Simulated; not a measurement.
Input file:

```yaml
crystal:
  lattice:
    - [4.33657168, 0.0, 0.0]
    - [0.0, 4.33657168, 0.0]
    - [0.0, 0.0, 4.33657168]
  atoms:
    - { symbol: In, position: [0.0, 0.0, 0.0] }
    - { symbol: Ag, position: [0.0, 0.5, 0.5] }
    - { symbol: Ag, position: [0.5, 0.0, 0.5] }
    - { symbol: Ag, position: [0.5, 0.5, 0.0] }
basis:
  ecutwfc: 420
kpoints:
  mp_grid: { grid: [10, 10, 10] }
hamiltonian:
  xc: pbe
scf:
  occupations: { method: gaussian, width: 0.1 }
output:
  forces: true
  stress: true
  eigenvalues: true
  populations: true
```

It can be run as
```bash
dft run input.yaml --threads 1 --pin off --backend cpu --events-out ev --progress --plain --runs-dir out  # memory cap (--max-ram) not shown
```

All numbers below come from an electronic-structure code, DFT PBE, scalar-relativistic, plane waves, PAW.

From the run's log, abridged:

```
Pseudopotentials: kind: paw
Pseudopotential: In, paw, valence charge 13, recommended cutoff 420 eV (normal)
Pseudopotential: Ag, paw, valence charge 19, recommended cutoff 420 eV (normal)
Functional definition: PBE
Crystal: 4 atoms, lattice volume = 81.553 Å³
Basis set: ecut = 420 eV, 1575 PW (Γ), exchange–correlation on 60×60×60 points (8 copies of the dense FFT grid, shifted against one another)
Bands: 42, of which v1, the nominal top of the filled ones, is band 35 counted from 1 (34 counted from 0)
Symmetry: 48 space group operations
Space group: Pm-3m (ITA 221), of the structure as read, at distance tolerance 4.3e-5 Å
k-points: 56 of 1000
Initial density: superposition of atomic densities (neutral atoms: chi_scale 0, normalization atom), corrected by the library's trained network
Initial wavefunctions: pseudopotential atomic-orbital guess
Functional: x = pbe(κ = 0.804, μ = 0.21951497), c = pbe(β = 0.06672455)
SCF iter   1: F=—  HF=-28369.579219 eV  |F-HF|=—  |Δ(HF+E_count)|=         —  Δρ=9.95e-4  dr2=8.24e-4  ethr=1.77e-3  ⟨swp⟩=6.3  Hψ=8211  notcnv=0  defer=17
SCF iter   2: F=—  HF=-28369.580216 eV  |F-HF|=—  |Δ(HF+E_count)|=   9.97e-4  Δρ=6.23e-4  dr2=3.62e-4  ethr=1.18e-6  ⟨swp⟩=3.3  Hψ=5792  notcnv=0  defer=21
SCF iter   3: F=—  HF=-28369.580215 eV  |F-HF|=—  |Δ(HF+E_count)|=   7.65e-7  Δρ=1.53e-4  dr2=3.82e-5  ethr=5.17e-7  ⟨swp⟩=2.2  Hψ=3231  notcnv=0  defer=21
SCF iter   4: F=—  HF=-28369.580223 eV  |F-HF|=—  |Δ(HF+E_count)|=   7.74e-6  Δρ=5.44e-5  dr2=1.95e-6  ethr=5.46e-8  ⟨swp⟩=2.1  Hψ=3226  notcnv=0  defer=21
SCF iter   5: F=—  HF=-28369.580223 eV  |F-HF|=—  |Δ(HF+E_count)|=   2.87e-7  Δρ=1.59e-5  dr2=1.79e-7  ethr=2.79e-9  ⟨swp⟩=2.0  Hψ=3519  notcnv=0  defer=21
SCF iter   6: F=-28369.580223 eV  HF=-28369.580223 eV  |F-HF|=4.18e-9  |Δ(HF+E_count)|=   2.79e-8  Δρ=3.64e-6  dr2=8.07e-9  ethr=1.43e-10  ⟨swp⟩=8.1  Hψ=9380  notcnv=0
SCF 1 converged in 6 iterations: F = -28369.580223 eV  dr2 = 8.07e-9
SCF converged after 6 iterations
Free energy (F): -28369.580223 eV
Harris-Foulkes:  -28369.580223 eV  (|F-HF|=4.18e-9)
Internal energy: -28369.573734 eV  (E = F + TS)
E sigma→0 (E₀):  -28369.576979 eV
Entropy (-TS):   -0.006489 eV (-1.622 meV/atom)
Fermi energy:    14.058601 eV
--- Per-component energies (eV) ---
  E_band       = -870.379785
  E_kinetic    = 1820.308488
  E_local      = -8526.210902  (includes V_loc(G=0)·N_el)
  E_nonlocal   = 607.303265
  E_hartree    = 3783.630091
  E_xc         = -767.880838
  E_vxc        = -801.194873  (∫ρ·V_xc dr)
  E_paw        = -15860.890599  (= ΣΔE_a)
  E_vpaw       = -1537.850017  (= ΣTr[D̂ρ^β])
  E_aug_tail   = 0.000942  (compensation charges beyond the density's cutoff)
  E_ewald      = -9425.834181
  E_smearing   = -0.006489  (= −TS)
--- Forces (eV/Å), atoms counted from 1 ---
  atom   1  In     0.00000000     0.00000000     0.00000000
  atom   2  Ag     0.00000000     0.00000000     0.00000000
  atom   3  Ag     0.00000000     0.00000000     0.00000000
  atom   4  Ag     0.00000000     0.00000000     0.00000000
--- Stress (GPa, compression-positive) ---
       -4.613151       0.000000       0.000000
        0.000000      -4.613151       0.000000
        0.000000       0.000000      -4.613151
  P = ⅓ Tr σ = -4.6132 GPa (-46.132 kbar)
--- Band table (eV; the first three rows and the last of 56) ---
  k-point 0: bands = ["-78.0180", "-78.0111", "-78.0111", "-41.5222", "-41.5222", "-41.5222", "-41.5048", "-41.5048", "-41.5048", "-41.4442", "-41.4442", "-41.4442", "-0.5666", "-0.5666", "-0.5455", "-0.5455", "-0.5455", "5.6179", "8.1130", "8.6045", "8.6045", "8.6045", "8.7781", "8.7781", "9.8272", "9.8272", "9.8272", "10.3183", "10.3183", "10.5870", "10.8166", "10.8166", "10.8166", "14.0616", "14.0616", "14.0616", "16.2143", "18.1266", "18.1266", "21.6477", "21.6477", "21.6477"]
  k-point 1: bands = ["-78.0178", "-78.0113", "-78.0111", "-41.5216", "-41.5216", "-41.5214", "-41.5050", "-41.5050", "-41.5048", "-41.4451", "-41.4446", "-41.4446", "-0.5654", "-0.5621", "-0.5452", "-0.5448", "-0.5448", "5.7026", "8.1554", "8.6155", "8.6289", "8.6289", "8.7673", "8.8188", "9.7961", "9.7961", "9.8124", "10.2798", "10.3173", "10.5557", "10.7219", "10.7219", "10.8167", "13.3610", "14.2577", "14.2577", "16.5363", "18.1602", "18.6539", "21.4014", "21.5031", "21.5031"]
  k-point 2: bands = ["-78.0174", "-78.0117", "-78.0111", "-41.5200", "-41.5200", "-41.5191", "-41.5055", "-41.5055", "-41.5049", "-41.4476", "-41.4457", "-41.4457", "-0.5623", "-0.5501", "-0.5443", "-0.5430", "-0.5430", "5.9525", "8.2747", "8.6456", "8.6989", "8.6989", "8.7249", "8.9348", "9.7168", "9.7168", "9.7721", "10.1709", "10.3107", "10.4680", "10.4941", "10.4941", "10.8169", "12.1758", "14.7837", "14.7837", "16.7494", "18.2660", "19.9741", "20.8344", "20.8344", "21.0008"]
  k-point 55: bands = ["-78.0134", "-78.0134", "-78.0134", "-41.5308", "-41.5308", "-41.5308", "-41.4993", "-41.4861", "-41.4861", "-41.4861", "-41.4328", "-41.4328", "-0.5673", "-0.5673", "-0.5673", "-0.4982", "-0.4982", "7.0903", "8.5932", "8.5932", "8.5932", "9.2669", "9.2669", "9.2669", "9.9258", "9.9258", "9.9258", "10.0096", "10.0096", "10.6440", "10.6440", "10.6440", "12.1986", "12.1986", "12.1986", "13.1185", "13.6267", "15.5556", "15.5556", "15.5556", "26.7375", "26.7375"]
--- Löwdin populations: 4 sites ---
  site symbol q [e]
     0     In     13.9453
     1     Ag     18.5764
     2     Ag     18.5764
     3     Ag     18.5764
  spilling = 0.004650 (of n_electrons = 70.000000)
```

The calculation finished and met its thresholds.

Timing: the PBE single point behind this (4 atoms in its input) took 12 s of wall time on one thread (processor not recorded). The program was a development build.
